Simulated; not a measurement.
**Stiffness of TaC from strained cells**

```
CELL_PARAMETERS angstrom
0.00000 2.23390 2.23390
2.23390 0.00000 2.23390
2.23390 2.23390 0.00000
ATOMIC_POSITIONS crystal
Ta 0.00000 0.00000 0.00000
C 0.50000 0.50000 0.50000
```

Atoms are numbered in the order listed.

Structure from Materials Project entry mp-1086 (possibly hypothetical), not relaxed further.

Spin polarisation is left out, and whether a magnetic state lies lower isn't shown here.

No spin–orbit coupling, which matters for the heavy atoms here.

These are results of an electronic-structure code, DFT, r2SCAN, all-electron LAPW, scalar-relativistic, not measurements.

Settings: a Γ-centred 13×13×13 k mesh, Fermi–Dirac smearing of 0.05 eV, basis error target 1 meV/atom, no spin polarisation.

The unstrained cell is at -1.38 GPa. Large strains and very small stresses are left out. Each strain is applied once, with fractional coordinates held (clamped ions), and σ below is the change of stress, positive in tension. One finite strain gives stress–strain coefficients at this pressure with an error of the order of the strain times third-order constants, a few per cent for each per cent of strain. In a metal the k mesh adds noise of tens of per cent to soft shears.

Task: With xy engineering shear strain of +2 %, the run gives σxy = 3.97 GPa and γxy = 2εxy = 0.0200. Which stiffness follows?

Result: C44 (clamped ions) = σxy/γxy = 199 GPa.

Of two timed runs behind this (inputs of 2 atoms), the shorter took 38 s of wall time and the longer 79 s, on one thread (processor not recorded). Launch command of the longer: `dft run input.yaml --threads 1 --pin off --max-ram 2048MiB --backend cpu --events-out ev --progress --plain --runs-dir out`. The program was a development build.
